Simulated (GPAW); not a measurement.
The system is WC (Qusongite).

```
W C
1.0
     2.90650    0.00000    0.00000
    -1.45325    2.51710    0.00000
     0.00000    0.00000    2.83660
W C
1 1
Direct
  0.00000 0.00000 0.00000
  0.66667 0.33333 0.50000
```

- Program: GPAW 26.7.0
- Task: relaxation of cell and atoms
- Functional: TASK
- Potentials or basis: GPAW PAW data sets (gpaw-data 1.2.1)
- Cutoff: 800 eV
- Basis: pw
- k mesh: 7 × 7 × 7
- Occupations: fermi-dirac, width 0.05 eV
- Spin: no spin polarisation

At the start: pressure 7.2 GPa; volume 10.38 Å³/atom.

Q: How do energy, volume and symmetry change on relaxing?

A: Over 5 steps the energy falls by 4.5 meV/atom and the volume is 10.56 Å³/atom (+1.8 %); space group P-6m2 (No. 187, to 0.05 Å).

The path:
| step | energy change (eV) | largest force (eV/Å) | pressure (GPa) | volume (Å³) |
| --- | --- | --- | --- | --- |
| 1 | 0.0000 | 0.0000 | 7.22 | 20.75 |
| 2 | -0.0071 | 0.0000 | 3.06 | 20.96 |
| 3 | -0.0090 | 0.0000 | 0.06 | 21.12 |
| 4 | -0.0090 | 0.0000 | -0.02 | 21.13 |
| 5 | -0.0090 | 0.0000 | -0.02 | 21.13 |

Final structure:
```
CELL_PARAMETERS angstrom
2.92538 0.00000 0.00000
-1.46269 2.53345 0.00000
0.00000 0.00000 2.85064
ATOMIC_POSITIONS crystal
W 0.00000 0.00000 0.00000
C 0.66667 0.33333 0.50000
```

Caveat: the real-space grid changes only in steps as the cell moves; the PAW data sets were made with another functional, which shifts forces and pressure a little.

A run of the TASK cell relaxation behind this (2 atoms in its input) needed 3.6 min (wall time) on one thread of Arm Neoverse V1. The host was shared with other jobs.
